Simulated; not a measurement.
Where the states of InRh lie

```cif
data_structure
_symmetry_space_group_name_H-M 'Pm-3m'
_symmetry_Int_Tables_number 221
_cell_length_a 3.1960
_cell_length_b 3.1960
_cell_length_c 3.1960
_cell_angle_alpha 90.000
_cell_angle_beta 90.000
_cell_angle_gamma 90.000
_cell_volume 32.65
loop_
_atom_site_label
_atom_site_type_symbol
_atom_site_symmetry_multiplicity
_atom_site_Wyckoff_symbol
_atom_site_fract_x
_atom_site_fract_y
_atom_site_fract_z
_atom_site_occupancy
In1 In 1 b 0.50000 0.50000 0.50000 1
Rh1 Rh 1 a 0.00000 0.00000 0.00000 1
```

The runs use the primitive cell with vectors (3.196, 0.000, 0.000), (0.000, 3.196, 0.000), (0.000, 0.000, 3.196) Å, to which the k mesh refers.

The cell is COD entry 1539275, as deposited and not checked against the literature; nothing was relaxed.

Spin–orbit coupling is left out, though it moves levels of the heavy atoms by tenths of an eV or more.

Level of theory: DFT, PBEsol, all-electron LAPW, scalar-relativistic.

Numerical set-up: a Γ-centred 10×10×10 k mesh, Fermi–Dirac smearing of 0.03 eV, basis error target 1 meV/atom, no spin polarisation.

States per eV and cell, averaged over 0.4 eV, from -10.6 to 5.2 eV, with energies (bin centres) from the Fermi level; empty bins are left out. The partial columns, the largest 4 alone, are projections on Löwdin-orthogonalised atomic shells (those that the program's projection atoms carry: the occupied ones and, for some elements, an empty d or f shell; other empty shells have no column), summed over atoms of an element. Weights on diffuse s and p shells depend on that basis and aren't pure angular character.

| E (eV) | total | Rh 4d | In 5p | In 5s | Rh 5s |
| --- | --- | --- | --- | --- | --- |
| -10.5 | 0.02 | 0.00 | 0.00 | 0.01 | 0.01 |
| -10.1 | 0.10 | 0.00 | 0.02 | 0.04 | 0.04 |
| -9.7 | 0.16 | 0.00 | 0.03 | 0.06 | 0.06 |
| -9.3 | 0.20 | 0.00 | 0.05 | 0.08 | 0.06 |
| -8.9 | 0.25 | 0.01 | 0.07 | 0.10 | 0.06 |
| -8.5 | 0.29 | 0.01 | 0.09 | 0.12 | 0.06 |
| -8.1 | 0.34 | 0.02 | 0.11 | 0.15 | 0.06 |
| -7.7 | 0.42 | 0.04 | 0.12 | 0.19 | 0.06 |
| -7.3 | 0.55 | 0.07 | 0.15 | 0.26 | 0.05 |
| -6.9 | 0.78 | 0.15 | 0.17 | 0.40 | 0.04 |
| -6.5 | 0.95 | 0.32 | 0.17 | 0.42 | 0.02 |
| -6.1 | 0.58 | 0.26 | 0.11 | 0.19 | 0.01 |
| -5.7 | 0.34 | 0.15 | 0.10 | 0.07 | 0.01 |
| -5.3 | 0.31 | 0.12 | 0.12 | 0.03 | 0.02 |
| -4.9 | 0.39 | 0.14 | 0.17 | 0.04 | 0.03 |
| -4.5 | 1.10 | 0.57 | 0.40 | 0.05 | 0.06 |
| -4.1 | 1.98 | 1.13 | 0.67 | 0.06 | 0.09 |
| -3.7 | 1.74 | 1.16 | 0.45 | 0.06 | 0.04 |
| -3.3 | 3.46 | 2.95 | 0.43 | 0.01 | 0.01 |
| -2.9 | 1.39 | 1.06 | 0.30 | 0.00 | 0.00 |
| -2.5 | 3.65 | 3.16 | 0.39 | 0.02 | 0.03 |
| -2.1 | 3.00 | 2.73 | 0.19 | 0.01 | 0.03 |
| -1.7 | 4.07 | 3.79 | 0.16 | 0.01 | 0.04 |
| -1.3 | 2.26 | 2.03 | 0.15 | 0.01 | 0.02 |
| -0.9 | 0.76 | 0.62 | 0.10 | 0.01 | 0.01 |
| -0.5 | 0.37 | 0.26 | 0.08 | 0.01 | 0.01 |
| -0.1 | 0.78 | 0.55 | 0.17 | 0.02 | 0.03 |
| 0.3 | 1.30 | 0.82 | 0.34 | 0.06 | 0.06 |
| 0.7 | 0.97 | 0.46 | 0.30 | 0.13 | 0.04 |
| 1.1 | 0.72 | 0.30 | 0.28 | 0.09 | 0.03 |
| 1.5 | 0.55 | 0.19 | 0.24 | 0.07 | 0.03 |
| 1.9 | 0.49 | 0.13 | 0.22 | 0.09 | 0.03 |
| 2.3 | 0.48 | 0.10 | 0.22 | 0.11 | 0.01 |
| 2.7 | 0.53 | 0.10 | 0.21 | 0.16 | 0.01 |
| 3.1 | 0.74 | 0.16 | 0.19 | 0.29 | 0.05 |
| 3.5 | 0.86 | 0.16 | 0.23 | 0.34 | 0.09 |
| 3.9 | 0.82 | 0.12 | 0.25 | 0.25 | 0.14 |
| 4.3 | 0.86 | 0.10 | 0.29 | 0.18 | 0.19 |
| 4.7 | 0.95 | 0.09 | 0.37 | 0.14 | 0.20 |
| 5.1 | 0.81 | 0.08 | 0.38 | 0.10 | 0.15 |

Problem. Which of the resolved shells contributes most within 0.3 eV of the Fermi level?

Solution. Rh 4d, with 68 % of all states there; In 5p follows with 23 %.

Problem. Where is the centre of the filled Rh 4d states between -14 eV and the top of the filled states?

Solution. -2.67 eV from the Fermi level.

Timing: the run behind this (2 atoms in its input) took 38 s of wall time on one thread of Intel Xeon Platinum 8259CL (Skylake/Cascade Lake), with a peak memory of 0.42 GiB. Command: `dft run input.yaml --threads 1 --pin off --max-ram 3072MiB --backend cpu --events-out ev --progress --plain --runs-dir out`. The host was shared, and the program was a development build.
